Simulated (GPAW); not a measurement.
Runs of GPAW 26.7.0 on CdS (Greenockite). Symmetry: P6_3mc, No. 186, hexagonal system. Conventional cell: a = 4.150 Å, b = 4.150 Å, c = 6.737 Å, α = 90.00°, β = 90.00°, γ = 120.00°. Cd (site symmetry 3m) has 4 S at 2.53 to 2.54 Å as nearest neighbours. Around S (site symmetry 3m) lie 4 Cd at 2.53 to 2.54 Å. 

```tsv
task	level	potentials or basis	spin	cell	optimizer	fmax	max steps	target pressure	band path	gap on the mesh (eV)	pressure (GPa)	relaxed volume (Å³/atom)	largest force (eV/Å)
relaxation of cell and atoms	MS2	GPAW PAW data sets (gpaw-data 1.2.1), pw	off	relaxed to -1 GPa	FIRE	0.01 eV/Å	60	-1 GPa	-	1.46	-1.0	-	0.01
band structure	PBEint	PAW data sets generated in the run's folder for this functional, pw	SOC, no magnetisation	as given	-	-	-	-	GMKGALHA,LM,KH	1.12	-0.1	-	0.06
relaxation of cell and atoms	r2SCAN	GPAW PAW data sets (gpaw-data 1.2.1), pw	off	relaxed	BFGS	0.02 eV/Å	40	-	-	1.60	0.0	25.35	0.01
relaxation of cell and atoms	PW91	PAW data sets generated in the run's folder for this functional, pw	off	relaxed	FIRE	0.02 eV/Å	40	-	-	1.07	-0.1	25.88	0.01
relaxation of cell and atoms	M06-L	GPAW PAW data sets (gpaw-data 1.2.1), pw	off	relaxed to 20 GPa	LBFGS	0.05 eV/Å	100	20 GPa	-	2.05	20.0	-	0.03
band structure	vdW-DF	GPAW PAW data sets (gpaw-data 1.2.1), pw	SOC, no magnetisation	as given	-	-	-	-	GMKGALHA,LM,KH	(b)	-	-	0.07
band structure	MS2	GPAW PAW data sets (gpaw-data 1.2.1), pw	SOC, no magnetisation	as given	-	-	-	-	GMKGALHA,LM,KH	1.50	0.5	-	0.07
relaxation of cell and atoms	BP86	PAW data sets generated in the run's folder for this functional, pw	off	relaxed	BFGS	0.02 eV/Å	40	-	-	1.01	0.0	26.02	0.01
relaxation of cell and atoms	PBEint	PAW data sets generated in the run's folder for this functional, pw	off	relaxed to 1 GPa	FIRE	0.02 eV/Å	60	1 GPa	-	(a)	1.1	-	0.01
band structure	GLLB-SC	the program's PAW data sets (release 1.2.1) made for this functional, pw	off	as given	-	-	-	-	GMKGALHA,LM,KH	2.44	-	-	-
band structure	SCAN	GPAW PAW data sets (gpaw-data 1.2.1), pw	SOC, no magnetisation	as given	-	-	-	-	GMKGALHA,LM,KH	1.53	0.0	-	0.08
```

Alike in all rows: k mesh 5 × 5 × 3; cutoff (eV) 600; smearing fermi-dirac 0.05 eV.

Task: Fill in the values left out.

Result: (a) 1.18; (b) 1.28.

Caveats: the real-space grid changes only in steps as the cell moves (some runs); the PAW data sets were made with another functional, which shifts forces and pressure a little (some runs); spin-orbit coupling was added after a scalar SCF, so levels and gaps hold it while energy, forces, pressure and moments don't (some runs); this program's spin-orbit splittings come out too wide for heavy elements (some runs); the volume moved by over 15 % at a fixed basis, so the end points are rough (some runs); the GLLB-SC gap is the Kohn-Sham gap of the path plus the derivative discontinuity (some runs); a model potential gives levels but no total energy (some runs).

A k mesh can miss the band edges, and rows without SOC leave out spin-orbit coupling on Cd.

Runs at the PBE level aren't shown here.

Time and hardware: 11 timed runs behind this (inputs of 4 atoms) needed 2 to 32 min of wall time each (median 4.7 min), on one thread of various Arm Neoverse and Intel Xeon processors. Among them: BP86 cell relaxation, 2 min; GLLB-SC band structure, 2.2 min; PBEint cell relaxation, 4.3 min; PW91 cell relaxation, 5.9 min; r2SCAN cell relaxation, 9.2 min; MS2 cell relaxation, 32 min. This isn't a like-for-like benchmark. The hosts were shared, so the times are rough.
